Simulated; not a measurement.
CoH:

```
CELL_PARAMETERS angstrom
0.00000 1.84296 1.84296
1.84296 0.00000 1.84296
1.84296 1.84296 0.00000
ATOMIC_POSITIONS crystal
Co 0.00000 0.00000 0.00000
H 0.50000 0.50000 0.50000
```

The cell comes from a database or a generator and needn't be the stable form of this composition.

Base run:

| Item | Value |
| --- | --- |
| Program | unnamed code |
| Functional | PBE |
| Potentials or basis | built-in PAW |
| Cutoff | 420 eV (not typed: the program's choice for these potentials) |
| k mesh | 12 × 12 × 12 |
| Occupations | gaussian, width 0.05 eV |
| Spin | collinear spin, ferromagnetic start |
| Starting moments | [2.0, 0.0] μB |

Its results: band gap on the k mesh none (metal or under the smearing width); pressure 2.6 GPa; net moment 1.16 μB per cell; site moments Co +1.16; H -0.02 μB.

Q: The run is repeated on the same cell with these changes: functional from PBE to LDA; occupations from gaussian, width 0.05 eV to gaussian, width 0.02 eV. What comes out?

A: Band gap on the k mesh none (metal or under the smearing width); pressure -13.4 GPa; net moment 1.13 μB per cell; site moments Co +1.11; H -0.02 μB.

Caveats: the PAW data sets come from PBE, with cores solved anew for the run's functional, which leaves a small shift of forces and pressure (some runs).

Wall times with 2 atoms in the input: LDA single point, 3.3 s; PBE single point, 3.5 s. They ran on one thread of Intel Xeon at 2.3 GHz. Launch command: `dft run input.yaml --threads 1 --pin off --max-ram 3584MiB --backend cpu --events-out ev --progress --plain --runs-dir out`. This isn't a like-for-like benchmark. The hosts were shared, so the times are rough. The program was a development build.
